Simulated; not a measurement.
## How much do the gradients of RbNbWO₆ depend on the method?

Cell: a Materials Project structure (computed, not necessarily an observed phase).

Space group Imma (No. 74); a = 7.4122, b = 7.4805, c = 10.5602 Å.

| site | Wyckoff | site symmetry | x | y | z |
| --- | --- | --- | --- | --- | --- |
| Rb | 4e | mm2 | 0.5000 | 0.7500 | 0.3739 |
| Nb | 4b | 2/m.. | 0.0000 | 0.5000 | 0.5000 |
| W | 4c | .2/m. | 0.2500 | 0.2500 | 0.2500 |
| O7 | 4e | mm2 | 0.5000 | 0.2500 | 0.3090 |
| O8 | 4e | mm2 | 0.0000 | 0.7500 | 0.4363 |
| O9 | 16j | 1 | 0.6904 | 0.4325 | 0.1272 |

One atom of each set is listed; the run and its k-mesh use a cell of 18 atoms with edges of 7.46, 7.46, 7.46 Å.

First run. Method: Kohn–Sham DFT, PBE, plane waves and PAW, scalar-relativistic, 420 eV cutoff, Γ-centred 4×4×4 k-points, Fermi–Dirac smearing 0.02 eV.

```csv
site,V_zz (10²¹ V/m²),η
Rb,-0.18,0.68
Nb,-5.54,0.45
W,12.80,0.47
O7,3.52,0.01
O8,-0.34,0.15
O9,-1.83,0.90
```

Second run. The same atoms and settings, except that the functional is r2SCAN and the cutoff is 500 eV.

Q: Given the first result, estimate the second.

A: 

```
site   V_zz     η  change of V_zz
  Rb  -0.18  0.70            0.00
  Nb  -5.52  0.44           +0.02
   W  12.83  0.46           +0.03
  O7   3.80  0.00           +0.28
  O8  -0.45  0.76           -0.11
  O9   1.98  0.99               –
```

The largest change of V_zz along a kept axis is on O7, from 3.52 to 3.80. In per cent, |V_zz| changes by 0 on Nb, 0 on W, +8 on O (all sites that start above 0.5, bar those whose gradient vanishes or changes sign or whose main axis turns by over 40°). Where |V_zz| stays above 0.1 and the axes keep their order, η moves most on O8, from 0.15 to 0.76. On O9 the largest principal value lies along another axis in the second run, so the two V_zz can't be compared directly.

Without spin–orbit coupling the gradients at and beside W can be off by some per cent, at some sites by more.
For the first run: At this cell the principal stresses reach 5 GPa in size with PBE, which can matter for small gradients. The largest force is 0.4 eV/Å, so the atoms aren't at the calculated equilibrium and relaxing them would move these values.
For the second run: At this cell the r2SCAN pressure is -8 GPa, so with r2SCAN the cell would shrink if it were relaxed. The entry's cell may itself be off. The largest force is 0.7 eV/Å, so the atoms aren't at the calculated equilibrium and relaxing them would move these values.

Time and hardware: of two timed runs behind this (inputs of 18 atoms), the shorter took 44 s of wall time and the longer 89 s, on one thread of Arm Neoverse V2. Launch command: `dft run input.yaml --threads 1 --pin off --max-ram 2560MiB --backend cpu --events-out ev --progress --plain --runs-dir out`. The hosts were shared, and the program was a development build.
